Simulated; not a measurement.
# CsMg3: convergence with smearing width

CsMg3:

```xyz
4
Lattice="3.7526 0.0000 0.0000 0.0000 4.9008 0.0000 0.0000 0.0000 8.4345" Properties=species:S:1:pos:R:3 pbc="T T T"
Cs    1.8523    0.0283    1.1506
Mg    1.8860    2.4458    6.2933
Mg    0.0105    2.4346    3.8004
Mg    0.0219    0.0201    5.5919
```

The cell comes from a database or a generator and needn't be the stable form of this composition.

The cell isn't the ideal one: atoms moved at random, drawn with an rms of 0.05 Å.

```yaml
Program: an electronic-structure code
Task: convergence study
Functional: r2SCAN
Potentials_or_basis: built-in PAW
Cutoff: "500 eV (not typed: the program's choice for these potentials)"
k_mesh: 5 × 4 × 3
Occupations: fermi-dirac, width 0.3 eV
Spin: no spin polarisation
```

These are the settings of the first run; the series varies smearing width, with any setting tied to it.

Hardware: 2 threads of Arm Neoverse V2, on a shared host.

```csv
smearing width,"energy less the tightest run, at zero smearing (meV/atom)",pressure (GPa),largest force (eV/Å),SCF cycles,CPU time (s),peak memory (GiB)
0.3 eV,2.49,0.06,0.129,8,28,0.64
0.2 eV,1.11,0.00,0.127,8,26,0.64
0.15 eV,0.35,-0.02,0.139,8,25,0.64
0.1 eV,-0.12,-0.04,0.145,8,25,0.64
0.05 eV,-0.05,-0.05,0.139,9,28,0.63
0.025 eV,-0.02,-0.04,0.135,9,28,0.63
0.01 eV,-0.03,-0.05,0.136,8,25,0.63
0.005 eV,0.00,-0.05,0.136,8,25,0.63
```

Against the tightest run, the energy stays within 1 meV/atom from 0.15 eV on; the pressure stays within 0.1 GPa from 0.2 eV on; the largest force stays within 0.005 eV/Å from 0.05 eV on. Narrower smearing needs a denser k mesh, so at a fixed mesh the narrowest width isn't the most accurate. The tightest run that finished is the yardstick and may itself not be fully converged.

Caveat, for the tightest run too: the PAW data sets come from PBE, with cores solved anew for the run's functional, which leaves a small shift of forces and pressure. The run has no spin-orbit coupling, so splittings on Cs are missing.
